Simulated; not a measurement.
**MnO under changes of volume**

One of the cells (10.999 Å³/atom); the others are scaled copies at fixed shape and fractional positions:

```
Mn O
1.0
     0.00000    2.22391    2.22391
     2.22391    0.00000    2.22391
     2.22391    2.22391    0.00000
Mn O
1 1
Cartesian
  0.0000 0.0000 0.0000
  2.2239 2.2239 2.2239
```

The cell is a database's computed one.

* Program: an electronic-structure code
* Functional: r2SCAN
* Potentials or basis: all-electron LAPW, scalar-relativistic
* Cutoff: 324 eV (chosen from the basis error)
* Basis error allowed: 0.001 eV/atom
* k mesh: 10 × 10 × 10
* Occupations: fermi-dirac, width 0.05 eV
* Spin: collinear spin, ferromagnetic start
* Starting moments: [4.0, 0.0] μB

| volume (Å³/atom) | energy over the lowest point (meV/atom) | pressure (GPa) | moment (μB per cell) |
| --- | --- | --- | --- |
| 10.339 | 22.89 | 11.1 | 4.97 |
| 10.559 | ? | ? | ? |
| 10.779 | 2.56 | 3.5 | 4.99 |
| 10.999 | 0.00 | 0.1 | 5.00 |
| 11.219 | 2.02 | -3.1 | 5.00 |
| 11.439 | 8.22 | -5.9 | 5.00 |
| 11.659 | 18.14 | -8.5 | 5.00 |

**Question.** What does the run at 10.559 Å³/atom give?

**Answer.** Energy over the lowest point 10.06 meV/atom; pressure 7.2 GPa; moment 4.99 μB per cell.

Worked out: A Birch-Murnaghan fit of order 3 (a polynomial in V^(-2/3)) to the other rows has its minimum at 11.01 Å³/atom with B0 = V·E''(V) = 164 GPa and B' = 3.4. It gives 10.01 meV/atom at 10.559 Å³/atom, against the run's 10.06, and -dE/dV = 7.4 GPa, against 7.2. A parabola through the other rows of the moment, of slope 0.0481 μB per Å³/atom there, gives 4.98 μB, against the run's 4.99.

Energies are extrapolated to zero smearing.

Caveats: a cell with one magnetic atom can't hold antiferromagnetic order, which such compounds often take.

Cost: 7 timed runs behind this (r2SCAN single point; inputs of 2 atoms) took 14 to 17 s of wall time each (median 16 s), on 2 threads of Intel Xeon at 2.6 GHz (Ice Lake). Launch command: `dft run input.yaml --threads 2 --pin off --max-ram 6144MiB --backend cpu --events-out ev --progress --plain --runs-dir out`. The hosts were shared, so the times are rough. The program was a development build.
